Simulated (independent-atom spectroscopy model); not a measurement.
# NaInO₂: calculated X-ray and electron spectroscopy data

Density 5.696 g/cm³ (from a DFT-relaxed cell); formula mass 170 g/mol; mass fractions Na 13.5 %, In 67.6 %, O 18.8 %.

**Photoelectron survey.** Peak areas are calculated for a homogeneous solid (computed cross sections, dipole angular factors, TPP-2M paths, tabulated binding energies of the elements, no chemical shifts). The TPP-2M gap parameter is set to 0, which shortens the paths if the solid is an insulator. At this photon energy non-dipole terms are ignored and TPP-2M is extrapolated. Listed are full shells bound by more than 14 eV, with kinetic energy above 150 eV and area above 1 % of the strongest (a doublet is listed only if both partners pass the cuts on binding and kinetic energy, and then whole if its stronger partner passes 1 %); Auger lines and the 2s levels of N, O and F are left out, and shallow levels are bands in real solids.

Conditions: photon energy 5414.7 eV, 90° between source and analyser.

| binding energy (eV) | assignment | relative intensity |
| --- | --- | --- |
| 16.9 | In 4d5/2 | 1.5 |
| 17.7 | In 4d3/2 | 1.1 |
| 63.5 | Na 2s | 1.0 |
| 73.5 | In 4p | 9.6 |
| 122.9 | In 4s | 4.8 |
| 443.9 | In 3d5/2 | 11.2 |
| 451.4 | In 3d3/2 | 8.0 |
| 532.0 | O 1s | 9.3 |
| 665.3 | In 3p3/2 | 32.9 |
| 703.2 | In 3p1/2 | 17.9 |
| 827.2 | In 3s | 20.9 |
| 1070.8 | Na 1s | 15.3 |
| 3730.0 | In 2p3/2 | 100.0 |
| 3938.0 | In 2p1/2 | 49.8 |
| 4238.0 | In 2s | 32.6 |

**Photon attenuation.** Mixture-rule values, computed from tabulated elemental coefficients (Elam et al. 2002): photoabsorption, coherent and incoherent scattering.

```tsv
hν (keV)	μ/ρ (cm²/g)	half-value layer (mm)	photo (%)	coherent (%)	incoherent (%)
5.15	532.5	0.00229	99.4	0.6	0.0
8.048	165.2	0.00736	98.6	1.4	0.0
17.48	20.50	0.0594	94.5	5.0	0.5
77.1	2.227	0.546	89.5	4.8	5.7
80	2.021	0.602	88.8	5.0	6.2
140.5	0.5080	2.40	69.9	7.3	22.8
200	0.2537	4.80	50.6	7.6	41.8
457	0.09730	12.5	13.5	4.1	82.4
511	0.08978	13.6	11.1	3.6	85.4
661.7	0.07593	16.0	7.0	2.5	90.5
```

**Electron-excited X-ray lines.** Simulated for a thin foil from relativistic binary-encounter-Bethe cross sections with tabulated yields, Coster-Kronig feeding and branching; no absorption or detector response. Only a fixed set of main lines is modelled (Kα, Kβ; from Sc Lℓ, Lη, Lα, Lβ1-4,6,15, Lγ1-3; from Gd Mα and Mβ, which are rough), and Siegbahn partners within 80 eV are merged at their weighted mean. Lines under 0.5 % are left out.

Conditions: 200 keV beam, spectrum up to 40 keV.

Peaks as energy (keV) (assignment, relative intensity): 0.525 (O Kα1,2, 100.0), 1.041 (Na Kα1,2, 68.9), 2.905 (In Lℓ, 3.7), 3.112 (In Lη, 1.1), 3.286 (In Lα1,2, 99.2), 3.487 (In Lβ1, 38.9), 3.559 (In Lβ3,4, 10.1), 3.608 (In Lβ6, 0.73), 3.714 (In Lβ2,15, 10.9), 3.922 (In Lγ1, 4.4), 4.160 (In Lγ2,3, 1.9), 24.002 (In Kα2, 10.3), 24.210 (In Kα1, 19.4), 27.263 (In Kβ1,3, 5.4), 27.863 (In Kβ2, 0.99).

**X-ray optical constants.** With n = 1 − δ + iβ, δ and β are computed by summing Henke factors over the formula unit; they are rough near edges. The attenuation length counts photoabsorption alone, and no critical angle is given where β exceeds 0.3 δ.

| hν (eV) | δ | β | attenuation length (μm) | critical angle (°) |
| --- | --- | --- | --- | --- |
| 1253.6 | 6.095e-04 | 1.954e-04 | 0.403 | – |
| 1486.7 | 4.464e-04 | 1.096e-04 | 0.606 | 1.71 |
| 1740 | 3.295e-04 | 6.422e-05 | 0.883 | 1.47 |
| 2570 | 1.501e-04 | 1.648e-05 | 2.33 | 0.993 |
| 5414.7 | 3.560e-05 | 4.722e-06 | 3.86 | 0.483 |
| 15100 | 4.619e-06 | 1.049e-07 | 62.3 | 0.174 |
| 17479.3 | 3.434e-06 | 6.038e-08 | 93.5 | 0.150 |
| 20100 | 2.587e-06 | 3.561e-08 | 138 | 0.130 |
| 22162.9 | 2.120e-06 | 2.461e-08 | 181 | 0.118 |

The total electron density is 1.54 per Å³.
